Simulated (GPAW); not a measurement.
**Mo3Ir: relaxation of cell and atoms with PBEsol**

Mo3Ir:

```xyz
8
Lattice="5.0028 0.0000 0.0000 0.0000 5.0028 0.0000 0.0000 0.0000 5.0028" Properties=species:S:1:pos:R:3 pbc="T T T"
Ir    0.0000    0.0000    0.0000
Ir    2.5014    2.5014    2.5014
Mo    0.0000    2.5014    3.7521
Mo    0.0000    2.5014    1.2507
Mo    3.7521    0.0000    2.5014
Mo    1.2507    0.0000    2.5014
Mo    2.5014    3.7521    0.0000
Mo    2.5014    1.2507    0.0000
```

The cell comes from a database or a generator and needn't be the stable form of this composition.

```
Program             : GPAW 26.7.0
Task                : relaxation of cell and atoms
Functional          : PBEsol
Potentials or basis : PAW data sets generated in the run's folder for this functional
Cutoff              : 600 eV
Basis               : pw
k mesh              : 4 × 4 × 4
Occupations         : fermi-dirac, width 0.05 eV
Spin                : no spin polarisation
Target pressure     : 2 GPa
Maxiter             : 150
Optimizer           : BFGS
Fmax                : 0.02 eV/Å
Max steps           : 60
Target pressure     : 2 GPa
Convergence         : density=1e-05 forces=0.0001
```

```json
{
 "Relaxed volume": "15.01 Å³/atom",
 "Relaxed cell": "a = 4.933 Å, b = 4.933 Å, c = 4.933 Å, α = 90.00°, β = 90.00°, γ = 90.00°",
 "Space group after relaxing (to 0.05 Å)": "Pm-3n (No. 223)",
 "Energy change on relaxing (the enthalpy is what falls)": "-16.5 meV/atom",
 "Ionic steps": "4",
 "Pressure after relaxing": "2.0 GPa",
 "Band gap on the k mesh": "none (metal or under the smearing width)"
}
```

The path:
| step | energy change (eV) | largest force (eV/Å) | pressure (GPa) | volume (Å³) |
| --- | --- | --- | --- | --- |
| 1 | 0.0000 | 0.0000 | -9.81 | 125.21 |
| 2 | -0.0431 | 0.0000 | -8.21 | 124.44 |
| 3 | -0.1285 | 0.0000 | 2.57 | 119.81 |
| 4 | -0.1319 | 0.0000 | 1.98 | 120.04 |

Final structure:
```
Ir Mo
1.0
     4.93298    0.00000    0.00000
     0.00000    4.93298    0.00000
     0.00000    0.00000    4.93298
Ir Mo
2 6
Direct
  0.00000 0.00000 0.00000
  0.50000 0.50000 0.50000
  0.00000 0.50000 0.75000
  0.00000 0.50000 0.25000
  0.75000 0.00000 0.50000
  0.25000 0.00000 0.50000
  0.50000 0.75000 0.00000
  0.50000 0.25000 0.00000
```

Levels at points of the mesh, in eV from the Fermi level:
```
           k point  band 55  band 56  band 57  band 58  band 59  band 60
(0.00, 0.00, 0.00)    -1.49     0.06     0.06     0.16     0.16     0.16
(0.50, 0.00, 0.00)    -0.56    -0.56    -0.46    -0.46     0.01     0.01
(0.50, 0.50, 0.00)    -0.72    -0.07     0.24     0.33     0.47     0.47
(0.50, 0.50, 0.50)     0.32     0.32     0.32     0.32     0.32     0.32
```

It took 8 min on 1 thread of Arm Neoverse V1, with other jobs on the host, peak memory 0.44 GiB.

Caveat: the real-space grid changes only in steps as the cell moves. The run has no spin-orbit coupling, so splittings on Ir are missing.
